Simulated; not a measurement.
## Gd₂InGe₂

**The experiment.** The Crystallography Open Database holds a measured cell of tetragonal Gd2InGe2 (space group P4/mbm) at 120 K (2005, doi:10.1021/cm051618g): a, c = 7.339, 4.230 Å, 22.78 Å³/atom.

The computed numbers are results of PBE, scalar-relativistic (collinear spin) in a plane-wave PAW code at 420 eV, Γ-centred 4×4×6 mesh, 0.05 eV Gaussian smearing; PAW files: the program's generated set soft_2.

```
CELL_PARAMETERS angstrom
7.50591 0.00000 0.00000
0.00000 7.50591 0.00000
0.00000 0.00000 4.23084
ATOMIC_POSITIONS crystal
Gd 0.17863 0.67863 0.50000
Gd 0.32137 0.17863 0.50000
Gd 0.82137 0.32137 0.50000
Gd 0.67863 0.82137 0.50000
In 0.00000 0.00000 0.00000
In 0.50000 0.50000 0.00000
Ge 0.38042 0.88042 0.00000
Ge 0.11958 0.38042 0.00000
Ge 0.61958 0.11958 0.00000
Ge 0.88042 0.61958 0.00000
```

The chain of runs began from a measured cell (COD), expanded in volume.

Magnetic state: ferromagnetic, site spin moments Gd 6.95 μB.

The geometry was relaxed with PBE and stays fixed; the gap of the first row includes a band path, the others are on their meshes. A negative pressure means that the level wants a smaller cell.

| level | k-mesh | gap (eV) | P (GPa) | largest spin moment (μB) | f electrons (Löwdin) | rough cost (core-min) |
| --- | --- | --- | --- | --- | --- | --- |
| PBE | 4×4×6 | metal | 0.0 | 6.95 | 7.14 | – |

One more run on this cell gave a gap of zero (metallic), a pressure of -3.4 GPa, a largest spin moment of 6.95 μB. Which level was it?
A. PBEsol (4×4×6)
B. LDA (4×4×6)
C. r²SCAN (4×4×6, 500 eV)

A.

One more run on this cell gave a gap of zero (metallic), a pressure of -1.2 GPa, a largest spin moment of 7.09 μB. Which level was it?
A. r²SCAN (4×4×6, 500 eV)
B. PBEsol (4×4×6)
C. LDA (4×4×6)

A.

The levels offered and not asked for:
| level | k-mesh | gap (eV) | P (GPa) | largest spin moment (μB) | f electrons (Löwdin) | rough cost (core-min) |
| --- | --- | --- | --- | --- | --- | --- |
| LDA | 4×4×6 | metal | -5.6 | 6.93 | 7.16 | – |

**Reading the ladder.**

To first order a pressure P at this geometry moves the equilibrium volume by ΔV/V ≈ P/B0, with B0 = 61 GPa from PBE's equation of state: r²SCAN −1.19/60.6 = −2.0 %, about 23.4 Å³/atom; PBEsol −3.37/60.6 = −5.6 %, about 22.5 Å³/atom; LDA −5.57/60.6 = −9.2 %, about 21.6 Å³/atom (from 23.84). These are estimates, not relaxations, and those over 6 % overshoot where the cell shrinks, since it stiffens.

The database's cell has 22.78 Å³/atom; among these estimates PBEsol comes closest.

The pressures rise from LDA over PBEsol to PBE. The gradient terms favour an uneven density and so weaken the binding; PBEsol's are smaller than PBE's, and LDA has none.

**Against experiment.** PBE gives 7.506, 4.231 Å and 23.84 Å³/atom, +4.6 % in volume (+1.5 % in length) from the database's cell. The axes miss by +2.3 %, +0.0 %. PBE usually overestimates volumes by a few per cent.

No row holds spin–orbit coupling, which matters for elements this heavy.

Without a U the 4f levels of Gd lie too near the Fermi level, so their share of the states there, and what hangs on it, is overstated. The run wasn't fully tested for a lower electronic state.

Levels after the first row that show no cost went on from its state.

Pressures are a third of the stress tensor's trace; costs are rough, on shared cores (AMD EPYC 7R43 64-Core Processor (Zen 3)).

The site moment of 6.95 μB and the f count of 7.14 identify Gd as trivalent with a half-filled 4f shell. The moment hardly changes from one functional to another because it is set by strong intra-atomic exchange, not by bonding. The slight excess in the f count probably reflects minority-spin 4f admixture and the tails of neighbouring orbitals.

The short Ge–Ge contacts in the planar In–Ge layers correspond to dumbbells. In a Zintl picture, a singly bonded Ge₂ unit takes up six electrons, which the two Gd atoms can supply. In is then left formally neutral, and its s and p states, mixed with Gd 5d and Ge 4p, offer a natural route to the metallic character.

PBE's volume error is strongly anisotropic: a is too long by 2.3 %, while c agrees with the measured cell. This suggests that the softer In–Ge contacts within the layers take up much of the expansion. Whether PBEsol would also correct the axial ratio can't be read from its pressure, which only gives the average response.
